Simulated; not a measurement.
**ScPt$_{3}$: all-electron results**

```yaml
crystal:
  lattice:
    - [3.95400, 0.00000, 0.00000]
    - [0.00000, 3.95400, 0.00000]
    - [0.00000, 0.00000, 3.95400]
  atoms:
    - { symbol: Sc, position: [0.00000, 0.00000, 0.00000] }
    - { symbol: Pt, position: [0.00000, 0.50000, 0.50000] }
    - { symbol: Pt, position: [0.50000, 0.00000, 0.50000] }
    - { symbol: Pt, position: [0.50000, 0.50000, 0.00000] }
```

Atoms are numbered in the order listed.

The cell comes from COD entry 1523300, which wasn't checked; take it as a given geometry.

Spin polarisation is left out, and whether a magnetic state lies lower isn't shown here.

No spin–orbit coupling, which matters for the heavy atoms here.

Methods: DFT, PBE, all-electron LAPW, scalar-relativistic; DFT, PBE, PAW with the program's default frozen-core files, scalar-relativistic.

For LAPW: a Γ-centred 9×9×9 k mesh, Fermi–Dirac smearing of 0.03 eV, basis error target 0.5 meV/atom, no spin polarisation. PAW takes a cutoff of 420 eV at this cell. The runs share mesh, smearing and spin set-up. Values come from LAPW unless marked.

```
Band gap              : none: with an odd electron count and no spin polarisation the bands can't all be full, a metal in this set-up (spin order or a larger cell could open a gap)
Pressure at this cell : 86.4 kbar
Volume per atom       : 15.45 Å³
```

(1) Predict this quantity. Löwdin charges (with 0.49 e of the cell spilling out of the atomic basis, so their sizes and signs hang on that basis).

(2) Predict this quantity. Density of states at the Fermi level (0.2 eV bin).

(3) Bader charges (from the PAW run): what does the calculation give?

Answers

(1) Sc1 0.18, Pt2 0.10 e.

(2) 2.55 states/eV per cell.

(3) Sc1 +1.62, Pt2 -0.54 e.

Of two timed runs behind this (inputs of 4 atoms), the shorter took 46 s of wall time and the longer 2.5 min, on one thread of Intel Xeon Platinum 8488C (Sapphire Rapids). Launch command: `dft run input.yaml --threads 1 --pin off --max-ram 3072MiB --backend cpu --events-out ev --progress --plain --runs-dir out`. The hosts were shared, so the times are rough. The program was a development build.
